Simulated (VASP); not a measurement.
# CuPd (Cmmm) in VASP: further runs, part 2 of 2

VASP 6.6.1. The steps go on from the part before.

**3. Single point, PBEsol**

This run uses another cell than the first one, of 13.40 Å³/atom, 0.923 times its volume.

INCAR reads:

```
ALGO = Normal ; EDIFF = 1E-6
ENCUT = 520 ; GGA = PS
ISIF = 2 ; ISMEAR = -1
LASPH = T ; LCHARG = F
LREAL = F ; LWAVE = F
NBANDS = 18 ; NELM = 100
PREC = Accurate ; SIGMA = 0.1
```

KPOINTS reads:

```
k-points
0
Gamma
  9 9 6
```

POSCAR reads:

```
CuPd
1.0
    1.4968230267     -2.1672775764      0.0000000000
    1.4968230267      2.1672775764      0.0000000000
    0.0000000000      0.0000000000      4.1313984669
Cu Pd
1 1
Direct
    0.0000000000      0.0000000000      0.0000000000
    0.5000000000      0.5000000000      0.5000000000
```

Potentials or basis: VASP PAW PBE potentials, release 64 (Cu, Pd).

The run is started by

```
$ cat potpaw_PBE.64/Cu/POTCAR potpaw_PBE.64/Pd/POTCAR > POTCAR
$ mpirun -np 1 vasp_std > vasp.out
```

OUTCAR:

```text
EDIFF = 1E-6
   ENCUT = 520
   GGA = PS
   ISIF = 2
   ISMEAR = -1
   LASPH = T
   LREAL = F
   NELM = 100
   PREC = Accurate

 ion  position               nearest neighbor table
   1  0.000  0.000  0.000-   2 2.55   2 2.55   2 2.55   2 2.55   2 2.99   2 2.99   2 2.99   2 2.99

   2  0.500  0.500  0.500-   1 2.55   1 2.55   1 2.55   1 2.55   1 2.99   1 2.99   1 2.99   1 2.99

  LATTYP: Found a base centered orthorhombic cell.
 ALAT       =     2.9936460534
 B/A-ratio  =     1.4479183830
 C/A-ratio  =     1.3800557558

  Lattice vectors:

 A1 = (   1.4968230267,  -2.1672775764,   0.0000000000)
 A2 = (   1.4968230267,   2.1672775764,   0.0000000000)
 A3 = (   0.0000000000,   0.0000000000,   4.1313984669)

Analysis of symmetry for initial positions (statically):
=====================================================================
 Subroutine PRICEL returns:
 Original cell was already a primitive cell.

 Routine SETGRP: Setting up the symmetry group for a
 base centered orthorhombic supercell.

 Subroutine GETGRP returns: Found  8 space group operations
[... 161 lines left out ...]
  free energy    TOTEN  =       -10.33086909 eV

  energy without entropy =      -10.29850671  energy(sigma->0) =      -10.31468790

 E-fermi :   8.3890     XC(G=0): -13.0921

 val. band max:        8.3825499246   @ k =   0.3333   0.1111   0.3333
 cond. band min:       8.4070997552   @ k =  -0.3333   0.3333   0.3333
 fundamental gap:      0.0245498306
 Fermi energy:         8.3889797828

 k-point     1 :       0.0000    0.0000    0.0000
  band No.  band energies     occupation
      1       0.3494      2.00000
      2       3.3133      2.00000
      3       4.4765      2.00000
      4       5.5193      2.00000
      5       5.7071      2.00000
      6       5.9653      2.00000
[... 481 lines left out ...]
      5       6.9393      2.00000
      6       7.0375      2.00000
[... 10 lines left out ...]
     17      24.5067      0.00000
     18      24.7733      0.00000

 [... further k-points ...]

------------------------ aborting loop because EDIFF is reached ----------------------------------------

  FORCE on cell =-STRESS in cart. coord.  units (eV):
  Direction    XX          YY          ZZ          XY          YZ          ZX
  --------------------------------------------------------------------------------------
  -------------------------------------------------------------------------------------
  Total       -0.3501738     -0.5869052     -0.1547164      0.0000000      0.0000000      0.0000000
  in kB      -20.9306227    -35.0805552     -9.2477257      0.0000000      0.0000000      0.0000000
  external PRESSURE =     -21.7529679 kB  Pullay stress =       0.0000000 kB

 VOLUME and BASIS-vectors are now :
 -----------------------------------------------------------------------------
  energy-cutoff  :      520.00
  volume of cell :       26.80
      direct lattice vectors                 reciprocal lattice vectors
     1.496823027 -2.167277576  0.000000000     0.334040826 -0.230704182  0.000000000
     1.496823027  2.167277576  0.000000000     0.334040826  0.230704182  0.000000000
     0.000000000  0.000000000  4.131398467     0.000000000  0.000000000  0.242048790

 POSITION                                       TOTAL-FORCE (eV/Angst)
 -----------------------------------------------------------------------------------
      0.00000      0.00000      0.00000        -0.000000      0.000000      0.000000
      1.49682      0.00000      2.06570         0.000000      0.000000      0.000000
 -----------------------------------------------------------------------------------
    total drift:                                0.000000      0.000000      0.000000

  FREE ENERGIE OF THE ION-ELECTRON SYSTEM (eV)
  ---------------------------------------------------
  free  energy   TOTEN  =       -10.3308690944 eV

  energy  without entropy=      -10.2985067123  energy(sigma->0) =      -10.31468790
```

OSZICAR:

```text
N       E                     dE             d eps       ncg     rms          rms(c)
DAV:   1     0.114417876243E+03    0.11442E+03   -0.10246E+04  3932   0.164E+03
DAV:   2    -0.758296771724E+01   -0.12200E+03   -0.11375E+03  3670   0.278E+02
DAV:   3    -0.119564483869E+02   -0.43735E+01   -0.42219E+01  4202   0.633E+01
DAV:   4    -0.120275388479E+02   -0.71090E-01   -0.71031E-01  4586   0.651E+00
DAV:   5    -0.120299271041E+02   -0.23883E-02   -0.23881E-02  4958   0.124E+00    0.148E+01
DAV:   6    -0.142513573249E+02   -0.22214E+01   -0.31260E+01  4002   0.188E+02    0.126E+01
DAV:   7    -0.104543780996E+02    0.37970E+01   -0.81872E+00  4586   0.815E+01    0.334E+00
DAV:   8    -0.103385447862E+02    0.11583E+00   -0.69907E-01  4730   0.253E+01    0.193E+00
DAV:   9    -0.103397651889E+02   -0.12204E-02   -0.46170E-02  5606   0.413E+00    0.937E-01
DAV:  10    -0.103331499354E+02    0.66153E-02   -0.63125E-02  4568   0.977E+00    0.427E-01
DAV:  11    -0.103308588200E+02    0.22911E-02   -0.66476E-03  4604   0.326E+00    0.347E-02
DAV:  12    -0.103308771354E+02   -0.18315E-04   -0.27778E-04  4470   0.157E-01    0.329E-02
DAV:  13    -0.103308695875E+02    0.75478E-05   -0.22201E-05  5490   0.161E-01    0.888E-03
DAV:  14    -0.103308690944E+02    0.49311E-06   -0.34211E-06  3310   0.281E-02
   1 F= -.10330869E+02 E0= -.10314688E+02  d E =-.323624E-01
```

stdout:

```text
POSCAR found type information on POSCAR CuPd
 POSCAR found :  2 types and       2 ions
 scaLAPACK will be used
 -----------------------------------------------------------------------------
|                                                                             |
|                                                                             |
|     You enforced a specific xc type in the INCAR file but a different       |
|     I HOPE YOU KNOW WHAT YOU ARE DOING!                                     |
|                                                                             |
 -----------------------------------------------------------------------------

 LDA part: xc-table for (Slater+PW92), standard interpolation
 POSCAR, INCAR and KPOINTS ok, starting setup
 FFT: planning ... GRIDC
 FFT: planning ... GRID_SOFT
 FFT: planning ... GRID
 WAVECAR not read
 entering main loop
```

Run time: 44 s. Hardware: 1 thread of Intel Xeon Platinum 8259CL at 2.50GHz (Skylake/Cascade Lake), shared host; peak memory 0.17 GiB.

Results:

| Property | Result |
| --- | --- |
| Free energy | -10.3309 eV |
| Pressure | -2.2 GPa |
| Band gap on the k mesh | none (metal or under the smearing width) |

Stress tensor (GPa, compression positive):
```
-2.09  0.00  0.00
 0.00 -3.51  0.00
 0.00  0.00 -0.92
```

Levels at points of the mesh, in eV from the Fermi level:
```
           k point  band 6  band 7  band 8  band 9  band 10  band 11  band 12  band 13  band 14  band 15
(0.00, 0.00, 0.00)   -2.42   -1.58   -1.57   -1.09    -0.76    -0.03     0.94     6.99    15.58    16.72
(0.00, 0.00, 0.50)   -2.40   -1.85   -1.79   -1.59    -1.45    -1.37    -0.80    14.14    16.82    17.70
```

Caveat: the PAW data sets were made with another functional, which shifts forces and pressure a little.
